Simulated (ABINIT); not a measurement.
A run of ABINIT 10.8.3 (patched build):

Contents of run.abi:

```
pp_dirpath "./"
pseudos "Ti.upf, Si.upf"

acell 3*1.0
rprim
     7.1789731714     0.0000000000     0.0000000000
     0.0000000000     3.4141625202     4.0430331388
     0.0000000000    -3.4141625202     4.0430331388
ntypat 2
znucl 22 14
natom 2
typat 1 2
chkprim 0
chksymtnons 0
tolsym 1.0e-6
xred
            0.0   0.0448360000   0.0448360000
            1/2   0.5566640000   0.5566640000

ecut 42.0
ecutsm 0.5

kptopt 1
ngkpt 5 8 8
nshiftk 1
shiftk 0.0 0.0 0.0

ixc -116133

nband 12
occopt 3
tsmear 0.00183747

nstep 80
tolvrs 1.0e-12

iomode 3
prteig 0
prtebands 0
prtwf 0
prtden 0

ionmov 2
optcell 2
ntime 50
tolmxf 2.0e-5
dilatmx 1.08
```

Potentials or basis: PseudoDojo NC SR PBEsol v0.4.1 standard.

Command:

```bash
$ abinit run.abi > log 2>&1
```

Hardware: 1 thread of Arm Neoverse V2, on a shared host.

Estimate the wall time of this run.

It took 15 min on 1 thread of Arm Neoverse V2 (shared host), peak memory 0.11 GiB. Counts: scf iterations 169, mpi ranks 1, k points 63, bands 12, plane waves 3269, ion steps 16.
